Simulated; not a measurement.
All numbers below come from an electronic-structure code, DFT PBE, scalar-relativistic, plane waves, PAW. Cutoff 420 eV, Γ-centred meshes of about 0.25 Å⁻¹ or finer for metals and 0.3 Å⁻¹ for insulators (2π included), Gaussian smearing. No spin polarisation.

This relaxed GeP3 cell comes from a structure search over trial cells.

```cif
data_structure
_symmetry_space_group_name_H-M 'R-3m:H'
_symmetry_Int_Tables_number 166
_cell_length_a 7.0954
_cell_length_b 7.0954
_cell_length_c 10.1278
_cell_angle_alpha 90.000
_cell_angle_beta 90.000
_cell_angle_gamma 120.000
_cell_volume 441.56
loop_
_atom_site_label
_atom_site_type_symbol
_atom_site_symmetry_multiplicity
_atom_site_Wyckoff_symbol
_atom_site_fract_x
_atom_site_fract_y
_atom_site_fract_z
_atom_site_occupancy
Ge1 Ge 6 c 0.33333 0.66667 0.42822 1
P1 P 18 h 0.17423 0.34845 0.11336 1
```

Q: Is this structure dynamically stable?

A: As far as tested, yes. The phonons at Γ show no imaginary mode. (Phonon run: 6×6×6 k mesh, Gaussian smearing of 0.10 eV.) After random moves of the atoms it relaxes back. Other q points weren't tested. The optical modes at Γ run from 102 to 407 cm⁻¹. Ge has 3 P at 2.49 Å and 3 P at 2.88 Å; P is surrounded by 2 P at 2.23 Å, 1 Ge at 2.49 Å and 1 Ge at 2.88 Å. It has the structure into which a cell as deposited in COD relaxes.

Phonons of metals hang on the k mesh and the smearing.

Wall-clock times, where recorded: PBE phonon run, 73 s on 3 threads; PBE cell relaxation (2 runs, 8 atoms), 76 to 98 s each on one thread. They ran on Intel Xeon at 2.7 GHz. The times give a sense of scale, and aren't a controlled comparison. The hosts were shared, and the program was a development build.
